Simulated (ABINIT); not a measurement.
**SnO2: equation of state with LDA**

The system is SnO2.

```
CELL_PARAMETERS angstrom
0.00000 2.57415 2.57415
2.57415 0.00000 2.57415
2.57415 2.57415 0.00000
ATOMIC_POSITIONS crystal
Sn 0.00000 0.00000 0.00000
O 0.75000 0.75000 0.75000
O 0.25000 0.25000 0.25000
```

Measurements of this composition are mostly on another form, of space group No. 136.

| Property | Result |
| --- | --- |
| Program | ABINIT 10.8.3 (patched build) |
| Task | equation of state |
| Functional | LDA |
| Potentials or basis | JTH PAW LDA v2.0 |
| Cutoff | 626 eV |
| k mesh | 9 × 9 × 9 |
| Occupations | fermi-dirac, width 0.05 eV |
| Spin | no spin polarisation |
| Fine-grid cutoff | 1224.51 eV |

| Quantity | Value |
| --- | --- |
| Equilibrium volume | 10.64 Å³/atom (rough: see the caveat) |
| Bulk modulus | 222 GPa (rough) |

Energy against volume, from the lowest point:
```tsv
volume (Å³/atom)	energy (meV/atom)
10.689	0.00
10.916	4.75
11.144	15.26
11.371	30.97
11.599	51.27
11.826	75.64
12.054	103.55
```

Wall time 2 min on 1 thread of Arm Neoverse V2, with other jobs on the host, peak memory 0.13 GiB.

Caveat: pressures at fixed basis lie under the slope of the energies; the minimum lies near or beyond the end of the volumes run.
